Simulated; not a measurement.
**CdGa2Te4: the cell at several levels of theory**

An exercise on one series of results from a longer session: the logs are not shown, and one member is left open.

Program: an electronic-structure code. PAW datasets, plane waves, zero pressure. Computed at 0 K without zero-point motion; spin polarisation is off.

## Starting point

The symmetry is I-4 (No. 82, tetragonal); a = 6.219 Å, c = 11.911 Å in the conventional setting, 32.90 Å³ an atom. Cd has 4 Te at 2.84 Å; Ga has 4 Te at 2.65 Å; Ga has 4 Te at 2.64 Å; Te has 2 Ga at 2.64–2.65 Å and 1 Cd at 2.84 Å.

Coordinates:

Space group I-4 (No. 82). a = 6.219 Å, b = 6.219 Å, c = 11.911 Å, α = 90.00°, β = 90.00°, γ = 90.00°
| atom | site | symmetry | x | y | z |
| --- | --- | --- | --- | --- | --- |
| Cd | 2a | -4.. | 0.0000 | 0.0000 | 0.0000 |
| Ga | 2d | -4.. | 0.5000 | 0.0000 | 0.2500 |
| Ga | 2b | -4.. | 0.5000 | 0.5000 | 0.0000 |
| Te | 8g | 1 | 0.2267 | 0.7552 | 0.3628 |

Set-up of the first run:

The input, input.yaml:

```yaml
crystal:
  lattice:
    - [-3.1092531823, 3.1092531823, 5.9552917442]
    - [3.1092531823, -3.1092531823, 5.9552917442]
    - [3.1092531823, 3.1092531823, -5.9552917442]
  atoms:
    - { symbol: Cd, position: [0.0, 0.0, 0.0] }
    - { symbol: Ga, position: [0.25, 0.75, 0.5] }
    - { symbol: Ga, position: [0.5, 0.5, 0.0] }
    - { symbol: Te, position: [0.11797446, 0.58952934, 0.98193838] }
    - { symbol: Te, position: [0.86396392, 0.88202554, 0.47155488] }
    - { symbol: Te, position: [0.41047066, 0.39240904, 0.52844512] }
    - { symbol: Te, position: [0.60759096, 0.13603608, 0.01806162] }
kpoints:
  mp_grid: { grid: [6, 6, 6] }
hamiltonian:
  xc: pbe
scf:
  occupations: { method: fermi_dirac, width: 0.02 }
relax:
  f_tol: 0.005
  cell: {}
```

Command:

```sh
> dft run input.yaml --threads 2 --pin off --max-ram 29491MiB --backend cpu --events-out ev --progress --plain --runs-dir out
```

Among the steps run: Relaxing with PBE; Relaxation with r2SCAN; PBEsol: cell and atoms; LDA: cell and atoms.

One of the session's tables, all rows but one given; the rest of the session is left out.

```
 level  a (Å)   c (Å)  volume (Å³/atom)
   PBE  6.266  12.005            33.670
r2SCAN  6.220  11.876            32.823
PBEsol  6.114  11.765            31.412
   LDA      ?       ?                 ?
```

Q: Estimate the row for LDA from the others.

The run gave: a (Å): 6.019; c (Å): 11.693; volume (Å³/atom): 30.261. In the column «a (Å)» it is the lowest.

**Reading.** The first relaxation changed the volume by +2.3 % from the start. The volume runs from LDA (least) to PBE (most), a spread of 11.3 %, or 3.6 % in length if all axes shared it alike.

Wall-clock times with 7 atoms in the input: PBE relaxation, 76 s; LDA relaxation, 94 s; PBEsol relaxation, 94 s; r2SCAN relaxation, 2.9 min. They ran on 2 threads of AMD EPYC 7R13 (Zen 3). Each time covers all that its run computed. The hosts were shared, and the program was a development build.
